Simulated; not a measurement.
Crystal: YHg.

```xyz
2
Lattice="3.6800 0.0000 0.0000 0.0000 3.6800 0.0000 0.0000 0.0000 3.6800" Properties=species:S:1:pos:R:3 pbc="T T T"
Hg    0.0000    0.0000    0.0000
Y     1.8400    1.8400    1.8400
```

```yaml
Program: an electronic-structure code
Task: relaxation of cell and atoms
Functional: BLYP
Potentials_or_basis: all-electron LAPW, scalar-relativistic
Basis_error_allowed: 0.001 eV/atom
k_mesh: 7 × 7 × 7
Occupations: fermi-dirac, width 0.05 eV
Spin: no spin polarisation
```

At the start: volume 24.92 Å³/atom.

**Question.** Where does the relaxation end?

**Answer.** Over 5 steps the energy falls by 37.8 meV/atom and the volume is 27.08 Å³/atom (+8.7 %); space group Pm-3m (No. 221, to 0.05 Å).

Step by step:
| step | energy change (eV) | largest force (eV/Å) | volume (Å³) |
| --- | --- | --- | --- |
| 1 | 0.0000 | 0.0000 | 49.84 |
| 2 | -0.0513 | 0.0000 | 57.02 |
| 3 | -0.0751 | 0.0000 | 54.62 |
| 4 | -0.0757 | 0.0000 | 54.16 |
| 5 | -0.0757 | 0.0000 | 54.16 |

Final structure:
```yaml
crystal:
  lattice:
    - [3.78344, 0.00000, 0.00000]
    - [0.00000, 3.78344, 0.00000]
    - [0.00000, 0.00000, 3.78344]
  atoms:
    - { symbol: Hg, position: [0.00000, 0.00000, 0.00000] }
    - { symbol: Y, position: [0.50000, 0.50000, 0.50000] }
```

The BLYP cell relaxation behind this (2 atoms in its input) needed 23 s of wall time on one thread of Arm Neoverse V2, with a peak memory of 0.28 GiB. Launch command: `dft run input.yaml --threads 1 --pin off --max-ram 3072MiB --backend cpu --events-out ev --progress --plain --runs-dir out`. The host was shared with other jobs. The program was a development build.
